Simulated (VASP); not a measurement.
# NbPO5 (P4/nmm) in VASP: single point with PBE

Aim: the single point of NbPO5 with PBE.

Everything below comes from runs of VASP 6.6.1. Logs are shortened: lines on timing, memory, paths and dates and some standing lists are left out, and cuts for length are marked.

**1. The structure**

The structure is tetragonal, space group P4/nmm (No. 129). Conventional cell: a = 6.404 Å, b = 6.404 Å, c = 4.122 Å, α = 90.00°, β = 90.00°, γ = 90.00°. Around Nb (site symmetry 4mm) lie 5 O at 1.77 to 1.98 Å. P (site symmetry -4m2) has 4 O at 1.53 Å as nearest neighbours. O (site symmetry 4mm) is surrounded by 1 Nb at 1.77 Å. O (site symmetry m) has 1 P at 1.53 Å as nearest neighbours.

**2. Single point, PBE**

Input file INCAR:

```
SYSTEM = NbPO5
ALGO = Fast
EDIFF = 1E-6
ENCUT = 520
GGA = PE
ISIF = 2
ISMEAR = -1
LASPH = .TRUE.
LCHARG = .FALSE.
LREAL = .FALSE.
LWAVE = .FALSE.
NBANDS = 61
NELM = 100
PREC = Accurate
SIGMA = 0.02
```

Input file KPOINTS:

```
k-points
0
G
  3 3 5
  0 0 0
```

Input file POSCAR:

```
NbPO5
1.0
    6.4043000000      0.0000000000      0.0000000000
    0.0000000000      6.4043000000      0.0000000000
    0.0000000000      0.0000000000      4.1217000000
Nb P O
2 2 10
Direct
    0.5000000000      0.0000000000      0.7877276545
    0.0000000000      0.5000000000      0.2122723455
    0.5000000000      0.5000000000      0.5000000000
    0.0000000000      0.0000000000      0.5000000000
    0.5000000000      0.0000000000      0.2162028939
    0.0000000000      0.5000000000      0.7837971061
    0.0000000000      0.1940564207      0.2815128513
    0.3059435793      0.5000000000      0.2815128513
    0.0000000000      0.8059435793      0.2815128513
    0.6940564207      0.5000000000      0.2815128513
    0.5000000000      0.3059435793      0.7184871487
    0.8059435793      0.0000000000      0.7184871487
    0.5000000000      0.6940564207      0.7184871487
    0.1940564207      0.0000000000      0.7184871487
```

Potentials or basis: VASP PAW PBE potentials, release 64 (Nb_sv, P, O).

The run is started by

```console
$ cat potpaw_PBE.64/Nb_sv/POTCAR potpaw_PBE.64/P/POTCAR potpaw_PBE.64/O/POTCAR > POTCAR
$ mpirun -np 1 vasp_std > vasp.out
```

OUTCAR:

```text
SYSTEM = NbPO5
   EDIFF = 1E-6
   ENCUT = 520
   GGA = PE
   ISIF = 2
   ISMEAR = -1
   LASPH = .TRUE.
   LREAL = .FALSE.
   NELM = 100
   PREC = Accurate

 ion  position               nearest neighbor table
   1  0.500  0.000  0.788-   5 1.77  11 1.98  12 1.98  13 1.98  14 1.98   5 2.36
   2  0.000  0.500  0.212-   6 1.77   7 1.98   8 1.98   9 1.98  10 1.98   6 2.36
   3  0.500  0.500  0.500-   8 1.53  10 1.53  11 1.53  13 1.53
   4  0.000  0.000  0.500-   7 1.53   9 1.53  12 1.53  14 1.53
   5  0.500  0.000  0.216-   1 1.77   1 2.36
   6  0.000  0.500  0.784-   2 1.77   2 2.36
   7  0.000  0.194  0.282-   4 1.53   2 1.98
   8  0.306  0.500  0.282-   3 1.53   2 1.98
   9  0.000  0.806  0.282-   4 1.53   2 1.98
  10  0.694  0.500  0.282-   3 1.53   2 1.98
  11  0.500  0.306  0.718-   3 1.53   1 1.98
  12  0.806  0.000  0.718-   4 1.53   1 1.98
  13  0.500  0.694  0.718-   3 1.53   1 1.98
  14  0.194  0.000  0.718-   4 1.53   1 1.98

  LATTYP: Found a simple tetragonal cell.
 ALAT       =     6.4043000000
 C/A-ratio  =     0.6435832175

  Lattice vectors:

 A1 = (   6.4043000000,   0.0000000000,   0.0000000000)
 A2 = (   0.0000000000,   6.4043000000,   0.0000000000)
 A3 = (   0.0000000000,   0.0000000000,   4.1217000000)

Analysis of symmetry for initial positions (statically):
=====================================================================
 Subroutine PRICEL returns:
 Original cell was already a primitive cell.

 Routine SETGRP: Setting up the symmetry group for a
 simple tetragonal supercell.

 Subroutine GETGRP returns: Found 16 space group operations
 (whereof  8 operations were pure point group operations)
 out of a pool of 16 trial point group operations.

The static configuration has the point symmetry D_2d.
 The point group associated with its full space group is D_4h.

Analysis of symmetry for dynamics (positions and initial velocities):
=====================================================================
 Subroutine PRICEL returns:
 Original cell was already a primitive cell.

 Routine SETGRP: Setting up the symmetry group for a
 simple tetragonal supercell.

 Subroutine GETGRP returns: Found 16 space group operations
 (whereof  8 operations were pure point group operations)
 out of a pool of 16 trial point group operations.

The dynamic configuration has the point symmetry D_2d.
 The point group associated with its full space group is D_4h.

 Subroutine INISYM returns: Found 16 space group operations
 (whereof  8 operations are pure point group operations),
 and found     1 'primitive' translations

----------------------------------------------------------------------------------------

                                     Primitive cell

  volume of cell :     169.0518

  direct lattice vectors                    reciprocal lattice vectors
     6.404300000  0.000000000  0.000000000     0.156145090  0.000000000  0.000000000
     0.000000000  6.404300000  0.000000000     0.000000000  0.156145090  0.000000000
     0.000000000  0.000000000  4.121700000     0.000000000  0.000000000  0.242618337

  length of vectors
     6.404300000  6.404300000  4.121700000     0.156145090  0.156145090  0.242618337

  position of ions in fractional coordinates (direct lattice)
     0.500000000  0.000000000  0.787727655
     0.000000000  0.500000000  0.212272345
     0.500000000  0.500000000  0.500000000
     0.000000000  0.000000000  0.500000000
     0.500000000  0.000000000  0.216202894
     0.000000000  0.500000000  0.783797106
     0.000000000  0.194056421  0.281512851
     0.305943579  0.500000000  0.281512851
     0.000000000  0.805943579  0.281512851
     0.694056421  0.500000000  0.281512851
     0.500000000  0.305943579  0.718487149
     0.805943579  0.000000000  0.718487149
     0.500000000  0.694056421  0.718487149
     0.194056421  0.000000000  0.718487149

  ion indices of the primitive-cell ions
   primitive index   ion index
                 1           1
                 2           2
                 3           3
                 4           4
                 5           5
                 6           6
                 7           7
                 8           8
                 9           9
                10          10
                11          11
                12          12
                13          13
                14          14

----------------------------------------------------------------------------------------

 KPOINTS: k-points

Automatic generation of k-mesh.
 Grid dimensions read from file:
 generate k-points for:    3    3    5

 Generating k-lattice:

  Cartesian coordinates                     Fractional coordinates (reciprocal lattice)
     0.052048363  0.000000000  0.000000000     0.333333333  0.000000000  0.000000000
     0.000000000  0.052048363  0.000000000     0.000000000  0.333333333  0.000000000
     0.000000000  0.000000000  0.048523667     0.000000000  0.000000000  0.200000000

  Length of vectors
     0.052048363  0.052048363  0.048523667

  Shift w.r.t. Gamma in fractional coordinates (k-lattice)
     0.000000000  0.000000000  0.000000000

 Subroutine IBZKPT returns following result:
 ===========================================

 Found      9 irreducible k-points:

 Following reciprocal coordinates:
            Coordinates               Weight
  0.000000  0.000000  0.000000      1.000000
  0.333333  0.000000  0.000000      4.000000
  0.333333  0.333333  0.000000      4.000000
  0.000000  0.000000  0.200000      2.000000
  0.333333  0.000000  0.200000      8.000000
  0.333333  0.333333  0.200000      8.000000
  0.000000  0.000000  0.400000      2.000000
  0.333333  0.000000  0.400000      8.000000
  0.333333  0.333333  0.400000      8.000000
   k-points           NKPTS =      9   k-points in BZ     NKDIM =      9   number of bands    NBANDS=     61
   number of dos      NEDOS =    301   number of ions     NIONS =     14
   total plane-waves  NPLWV =  73728
   dimension x,y,z NGX =    48 NGY =   48 NGZ =   32
   dimension x,y,z NGXF=    96 NGYF=   96 NGZF=   64
   ions per type =               2   2  10
   NGX,Y,Z   is equivalent  to a cutoff of  12.46, 12.46, 12.91 a.u.
   NGXF,Y,Z  is equivalent  to a cutoff of  24.92, 24.92, 25.81 a.u.
 SYSTEM =  NbPO5
   PREC   = accura    normal or accurate (medium, high low for compatibility)
   ISTART =      0    job   : 0-new  1-cont  2-samecut
   ICHARG =      2    charge: 1-file 2-atom 10-const
   ISPIN  =      1    spin polarized calculation?
   LNONCOLLINEAR =      F non collinear calculations
   LSORBIT =      F    spin-orbit coupling
   LASPH  =      T    aspherical Exc in radial PAW
   ENCUT  =  520.0 eV  38.22 Ry    6.18 a.u.  11.91 11.91  7.66*2*pi/ulx,y,z
   NELM   =    100;   NELMIN=  2; NELMDL= -5     # of ELM steps
   EDIFF  = 0.1E-05   stopping-criterion for ELM
   LREAL  =      F    real-space projection
   EDIFFG = 0.1E-04   stopping-criterion for IOM
   NSW    =      0    number of steps for IOM
   IBRION =     -1    ionic relax: 0-MD 1-quasi-New 2-CG
   NFREE  =      0    steps in history (QN), initial steepest desc. (CG)
   ISIF   =      2    stress and relaxation
   ISYM   =      2    0-nonsym 1-usesym 2-fastsym
   POTIM  = 0.5000    time-step for ionic-motion
   TEBEG  =    0.0;   TEEND  =   0.0 temperature during run
   PSTRESS=    0.0 pullay stress
   NELECT =      96.0000    total number of electrons
   NUPDOWN=      -1.0000    fix difference up-down
   EMIN   =  10.00;   EMAX   =-10.00  energy-range for DOS
   EFERMI =   0.00;   METHOD = LEGACY
   ISMEAR =    -1;   SIGMA  =   0.02  broadening in eV -4-tet -1-fermi 0-gaus
   EFERMI_NEDOS =   21; number of points for ismear=-14 and -15
   IALGO  =     68    algorithm
   IMIX   =      4    mixing-type and parameters
     AMIX     =   0.40;   BMIX     =  1.00
     AMIX_MAG =   1.60;   BMIX_MAG =  1.00
  volume/ion in A,a.u.               =      12.08        81.49
  Fermi-wavevector in a.u.,A,eV,Ry     =   1.355685  2.561872 25.005886  1.837881
  Thomas-Fermi vector in A             =   2.482751
   LORBIT       =      0    0 simple, 1 ext, 2 COOP (PROOUT), +10 PAW based schemes
   GGA     = PE    functional components
   LHFCALC =     F    Hartree Fock is set to
   AEXX    =    0.0000 exact exchange contribution
   IVDW    =     0    specifies the selected vdW correction
   LEPSILON=     F    determine dielectric tensor
   LRPA    =     F    only Hartree local field effects (RPA)
 non-spin polarized calculation
 RMM-DIIS sequential band-by-band and
  energy-cutoff  :      520.00
  volume of cell :      169.05
 maximum number of plane-waves:      4568
 NGX is ok and might be reduce to    48
   NGX = 23   NGY = 23   NGZ = 15

 number of electron      95.9999997 magnetization

 Free energy of the ion-electron system (eV)
  ---------------------------------------------------
  ext. energy  EPLUGINS =         0.00000000
  ---------------------------------------------------
  free energy    TOTEN  =      -115.64376718 eV

  energy without entropy =     -115.64376718  energy(sigma->0) =     -115.64376718

 E-fermi :   3.2631     XC(G=0): -10.1585

 val. band max:        2.6806493973   @ k =   0.0000   0.0000   0.0000
 cond. band min:       6.0991862645   @ k =   0.3333   0.3333   0.0000
 fundamental gap:      3.4185368672
 Fermi energy:         3.2631494529

 k-point     1 :       0.0000    0.0000    0.0000
  band No.  band energies     occupation
      1     -51.9843      2.00000
      2     -51.9842      2.00000
      3     -28.1952      2.00000
      4     -28.1943      2.00000
      5     -28.1738      2.00000
      6     -28.1738      2.00000
[... 556 lines left out ...]
     59      12.6102      0.00000
     60      13.1607      0.00000
 [bands above 60 left out]

------------------------ aborting loop because EDIFF is reached ----------------------------------------

  FORCE on cell =-STRESS in cart. coord.  units (eV):
  Direction    XX          YY          ZZ          XY          YZ          ZX
  --------------------------------------------------------------------------------------
  -------------------------------------------------------------------------------------
  Total        5.2252940      5.2252940      2.8675163      0.0000000      0.0000000      0.0000000
  in kB       49.5223909     49.5223909     27.1767030      0.0000000      0.0000000      0.0000000
  external PRESSURE =      42.0738283 kB  Pullay stress =       0.0000000 kB

 VOLUME and BASIS-vectors are now :
 -----------------------------------------------------------------------------
  energy-cutoff  :      520.00
  volume of cell :      169.05
      direct lattice vectors                 reciprocal lattice vectors
     6.404300000  0.000000000  0.000000000     0.156145090  0.000000000  0.000000000
     0.000000000  6.404300000  0.000000000     0.000000000  0.156145090  0.000000000
     0.000000000  0.000000000  4.121700000     0.000000000  0.000000000  0.242618337

 POSITION                                       TOTAL-FORCE (eV/Angst)
 -----------------------------------------------------------------------------------
      3.20215      0.00000      3.24678         0.000000     -0.000000     -0.063111
      0.00000      3.20215      0.87492         0.000000     -0.000000      0.063111
      3.20215      3.20215      2.06085         0.000000     -0.000000      0.000000
      0.00000      0.00000      2.06085         0.000000     -0.000000      0.000000
      3.20215      0.00000      0.89112         0.000000     -0.000000      0.069801
      0.00000      3.20215      3.23058         0.000000     -0.000000     -0.069801
      0.00000      1.24280      1.16031         0.000000     -0.036201      0.066785
      1.95935      3.20215      1.16031         0.036201     -0.000000      0.066785
      0.00000      5.16150      1.16031         0.000000      0.036201      0.066785
      4.44495      3.20215      1.16031        -0.036201     -0.000000      0.066785
      3.20215      1.95935      2.96139         0.000000      0.036201     -0.066785
      5.16150      0.00000      2.96139         0.036201     -0.000000     -0.066785
      3.20215      4.44495      2.96139         0.000000     -0.036201     -0.066785
      1.24280      0.00000      2.96139        -0.036201     -0.000000     -0.066785
 -----------------------------------------------------------------------------------
    total drift:                               -0.000000      0.000000     -0.000000

  FREE ENERGIE OF THE ION-ELECTRON SYSTEM (eV)
  ---------------------------------------------------
  free  energy   TOTEN  =      -115.6437671811 eV

  energy  without entropy=     -115.6437671811  energy(sigma->0) =     -115.64376718
```

It took 4.2 min on 1 thread of Intel Xeon Platinum 8488C (Sapphire Rapids), shared host; peak memory 0.29 GiB.

What came out:

| Quantity | Value |
| --- | --- |
| Free energy | -115.6438 eV |
| Pressure | 4.2 GPa |
| Largest force | 0.076 eV/Å |
| Band gap on the k mesh | 3.42 eV, indirect (least direct gap 3.67 eV) |

Forces on the atoms (eV/Å):
```
Nb   0.000  0.000 -0.063
Nb   0.000  0.000  0.063
P    0.000  0.000  0.000
P    0.000  0.000  0.000
O    0.000  0.000  0.070
O    0.000  0.000 -0.070
O    0.000 -0.036  0.067
O    0.036  0.000  0.067
O    0.000  0.036  0.067
O   -0.036  0.000  0.067
O    0.000  0.036 -0.067
O    0.036  0.000 -0.067
O    0.000 -0.036 -0.067
O   -0.036  0.000 -0.067
```

Caveat: an odd mesh through Γ misses points on the zone boundary, where band edges often lie; the cell was measured hot, at 498 K.
